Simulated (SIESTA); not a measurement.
Runs of SIESTA 5.4.2 on Ta2Se. It takes space group P4/nmm (No. 129, tetragonal). Conventional cell: a = 3.375 Å, b = 3.375 Å, c = 9.832 Å, α = 90.00°, β = 90.00°, γ = 90.00°. Ta (site symmetry 4mm) is surrounded by 9 Ta at 2.83 to 3.17 Å and 1 Se at 2.84 Å. Around Ta (site symmetry 4mm) lie 4 Se at 2.67 Å and 4 Ta at 2.90 Å. Se (site symmetry 4mm) has 5 Ta at 2.67 to 2.84 Å as nearest neighbours. 

```tsv
task	level	potentials or basis	k mesh	gap on the mesh (eV)	pressure (GPa)	V0 of scaled cells (Å³/atom)	B0 (GPa)	largest force (eV/Å)
band structure	PBEsol	PseudoDojo 0.4 standard (PBEsol files), DZP (energy shift 0.003 Ry; two zetas on semicore shells)	8 × 8 × 3	none	0.1	-	-	(b)
equation of state	LDA	PseudoDojo 0.4 standard (LDA files), DZP (energy shift 0.003 Ry; two zetas on semicore shells)	6 × 6 × 2	-	-	18.23	189	-
band structure	LDA	PseudoDojo 0.4 standard (LDA files), DZP (energy shift 0.003 Ry; two zetas on semicore shells)	8 × 8 × 3	none	(c)	-	-	(a)
equation of state	PBEsol	PseudoDojo 0.4 standard (PBEsol files), DZP (energy shift 0.003 Ry; two zetas on semicore shells)	8 × 8 × 3	-	-	18.67	180	-
```

Alike in all rows: no spin polarisation; cell as given; smearing fermi-dirac 0.05 eV; grid cutoff 800 Ry; energy shift 0.003 Ry.

Fill in the values left out.

(a) 0.80; (b) 0.68; (c) -4.3.

Caveats: short orbitals over semicore shells can move pressures by several GPa; the basis of atomic orbitals isn't converged, which shifts pressures, moduli and gaps; the cell was scaled at fixed shape and fractional positions, which overstates the stiffness of a crystal with free parameters, most of all of layers and chains (some runs).

A k mesh can miss the band edges, and the runs leave out spin-orbit coupling on Se, Ta.

A gap of «none» marks a metal or a gap under the smearing width.

Not every run made on this cell is shown here.

Wall times with 6 atoms in the input: PBEsol band structure, 2.8 min; LDA band structure, 3.3 min; PBEsol equation of state, 19 min; LDA equation of state, 20 min. They ran on one thread of Arm Neoverse V1 or Arm Neoverse V2. This isn't a like-for-like benchmark. The hosts were shared, so the times are rough.
